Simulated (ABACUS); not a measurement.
# TiSe2 under changes of volume

One of the cells (21.671 Å³/atom); the others are scaled copies at fixed shape and fractional positions:

```
Se Ti
1.0
     3.53600    0.00000    0.00000
    -1.76800    3.06227    0.00000
     0.00000    0.00000    6.00400
Se Ti
2 1
Direct
  0.66667 0.33333 0.74480
  0.33333 0.66667 0.25520
  0.00000 0.00000 0.00000
```

```yaml
Program: ABACUS 3.10.1
Functional: PBEsol
Potentials_or_basis: PseudoDojo NC SR 0.4.1 PBEsol standard
Cutoff: 1184 eV
Density_cutoff: 4735 eV
Basis: plane waves
k_mesh: 9 × 9 × 5
Occupations: fermi-dirac, width 0.05 eV
Spin: no spin polarisation
```

| volume (Å³/atom) | energy over the lowest point (meV/atom) | pressure (GPa) | largest force (eV/Å) |
| --- | --- | --- | --- |
| 20.371 | ? | ? | ? |
| 20.804 | 0.56 | 1.1 | 0.327 |
| 21.237 | 0.00 | -0.7 | 0.103 |
| 21.671 | 4.17 | -2.4 | 0.103 |
| 22.104 | 12.59 | -3.8 | 0.291 |
| 22.538 | 24.84 | -5.2 | 0.466 |
| 22.971 | 40.52 | -6.4 | 0.624 |

Q: What does the run at 20.371 Å³/atom give?

A: Energy over the lowest point 6.38 meV/atom; pressure 3.2 GPa; largest force 0.560 eV/Å.

Worked out: A Birch-Murnaghan fit of order 3 (a polynomial in V^(-2/3)) to the other rows has its minimum at 21.07 Å³/atom with B0 = V·E''(V) = 88 GPa and B' = 4.2 at fixed shape and positions, which overstates the stiffness. It gives 6.36 meV/atom at 20.371 Å³/atom, against the run's 6.38, and -dE/dV = 3.2 GPa, against 3.2.

Energies are extrapolated to zero smearing.

Caveats: this functional lacks dispersion, which binds the layers, so the pressure and a relaxed spacing across them are unreliable.

Cost: 7 timed runs behind this (PBEsol equation of state; inputs of 3 atoms) took 24 to 29 s of wall time each (median 25 s), on 4 MPI ranks of Intel Xeon 6975P-C (Granite Rapids). Launch command: `OMP_NUM_THREADS=1 mpirun -np 4 abacus > log`. The hosts were shared, so the times are rough.
